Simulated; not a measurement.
Input and command of a calculation (plane waves; scalar-relativistic PAW potentials unless the input names others):

```yaml
crystal:
  lattice:
    - [3.2794753195, 0.0, 0.0]
    - [-1.6397376597, 2.8401089378, 0.021300817]
    - [0.0, 0.0396984785, 5.2931304705]
  atoms:
    - { symbol: Zn, position: [0.3333333333, 0.6666666667, 0.0015026883] }
    - { symbol: Zn, position: [0.6666666667, 0.3333333333, 0.5015026883] }
    - { symbol: O, position: [0.3333333333, 0.6666666667, 0.3805973117] }
    - { symbol: O, position: [0.6666666667, 0.3333333333, 0.8805973117] }
basis:
  ecutwfc: 420
kpoints:
  mp_grid: { grid: [12, 11, 7] }
hamiltonian:
  xc: pbe
scf:
  occupations: { method: gaussian, width: 0.05 }
  max_iter: 80
output:
  forces: true
  eigenvalues: true
  stress: true
```

```bash
dft run input.yaml --threads 1 --pin off --max-ram 2560MiB --backend cpu --events-out ev --progress --plain --runs-dir out
```

Abridged log:
```
Warning: crystal.symmetry: narrowed to the stabiliser of the k-point mesh — unitary ops 2 → 1; excluded 1 operation that carries a point of the 12×11×7 mesh (shift [0, 0, 0]) off the mesh (the run samples exactly the mesh kpoints.mp_grid names, as under crystal.symmetry.detect: false, and its converged state has the mesh's symmetry, not the crystal's; ε∞, the Born charges and the force constants of a linear response (`dielectric:` by the response, `phonons.method: dfpt`) are averaged over those of the crystal's operations that the state keeps within a tolerance, where `mesh_tensors`, `unaverag ...
Pseudopotentials: kind: paw
Pseudopotential: Zn, paw, valence charge 12, recommended cutoff 420 eV (normal)
Pseudopotential: O, paw, valence charge 6, recommended cutoff 420 eV (normal)
Functional definition: PBE
Crystal: 4 atoms, lattice volume = 49.298 Å³
Basis set: ecut = 420 eV, 979 PW (Γ), exchange–correlation on 48×48×72 points (8 copies of the dense FFT grid, shifted against one another)
Bands: 22, of which v1, the nominal top of the filled ones, is band 18 counted from 1 (17 counted from 0)
Symmetry: 1 space group operations
k-points: 463 of 924 (time reversal used)
Initial density: superposition of atomic densities (neutral atoms: chi_scale 0, normalization atom), corrected by the library's trained network
Initial wavefunctions: pseudopotential atomic-orbital guess
Functional: x = pbe(κ = 0.804, μ = 0.21951497), c = pbe(β = 0.06672455)
SCF iter   1: F=—  HF=-7773.689800 eV  |F-HF|=—  |Δ(HF+E_count)|=         —  Δρ=6.24e-4  dr2=6.71e-5  ethr=1.77e-3  ⟨swp⟩=6.1  Hψ=44181  notcnv=0
SCF iter   2: F=—  HF=-7773.691259 eV  |F-HF|=—  |Δ(HF+E_count)|=   1.46e-3  Δρ=4.15e-4  dr2=2.87e-5  ethr=1.87e-7  ⟨swp⟩=3.0  Hψ=27689  notcnv=0
SCF iter   3: F=—  HF=-7773.691329 eV  |F-HF|=—  |Δ(HF+E_count)|=   7.00e-5  Δρ=2.39e-4  dr2=1.21e-5  ethr=7.97e-8  ⟨swp⟩=2.0  Hψ=17594  notcnv=0
SCF iter   4: F=—  HF=-7773.691369 eV  |F-HF|=—  |Δ(HF+E_count)|=   3.97e-5  Δρ=8.80e-5  dr2=1.84e-6  ethr=3.36e-8  ⟨swp⟩=2.0  Hψ=16697  notcnv=0
SCF iter   5: F=—  HF=-7773.691377 eV  |F-HF|=—  |Δ(HF+E_count)|=   7.88e-6  Δρ=2.30e-5  dr2=1.35e-7  ethr=5.10e-9  ⟨swp⟩=2.0  Hψ=18010  notcnv=0
SCF iter   6: F=-7773.691377 eV  HF=-7773.691377 eV  |F-HF|=1.70e-8  |Δ(HF+E_count)|=   6.36e-7  Δρ=1.57e-5  dr2=9.21e-8  ethr=2.78e-10  ⟨swp⟩=5.2  Hψ=45178  notcnv=0
SCF 1 converged in 6 iterations: F = -7773.691377 eV  dr2 = 9.21e-8
SCF converged after 6 iterations
Free energy (F): -7773.691377 eV
Harris-Foulkes:  -7773.691377 eV  (|F-HF|=1.70e-8)
Internal energy: -7773.691377 eV  (E = F + TS)
E sigma→0 (E₀):  -7773.691377 eV
Fermi energy:    7.084391 eV
--- Forces (eV/Å), atoms counted from 1 ---
  atom   1  Zn    -0.00000321    -0.05625923     0.00010333
  atom   2  Zn     0.00001257    -0.05251552     0.00009094
  atom   3  O     -0.00001053     0.05227348    -0.00013661
  atom   4  O      0.00000130     0.05648780    -0.00014896
--- Stress (GPa, compression-positive) ---
        0.015238       0.000142       0.000047
        0.000142       0.022318      -0.760497
        0.000047      -0.760497       0.036083
  P = ⅓ Tr σ = 0.0245 GPa (0.245 kbar)
```

One setting here is unusual or wrong in general: a mesh that breaks the symmetry (kpoints.mp_grid.grid: [12, 12, 6] → [12, 11, 7]). For this cell it did little harm to the result: the run converged in 6 SCF iterations (reference: 6) with an energy at zero smearing within 0.01 meV/atom of the reference's, pressure 0.02 GPa, largest force 0.056 eV/Å, gap on the mesh 0.74 eV. The program drops the symmetry operations that the mesh breaks, which leaves more k-points to solve, 463 here. A reference run from the same start on usual settings converged with pressure 0.02 GPa, largest force 0.056 eV/Å, gap on the mesh 0.74 eV.

It took 30 s on 1 thread of Intel(R) Xeon(R) Platinum 8488C (Sapphire Rapids) (shared host), peak memory 0.76 GiB.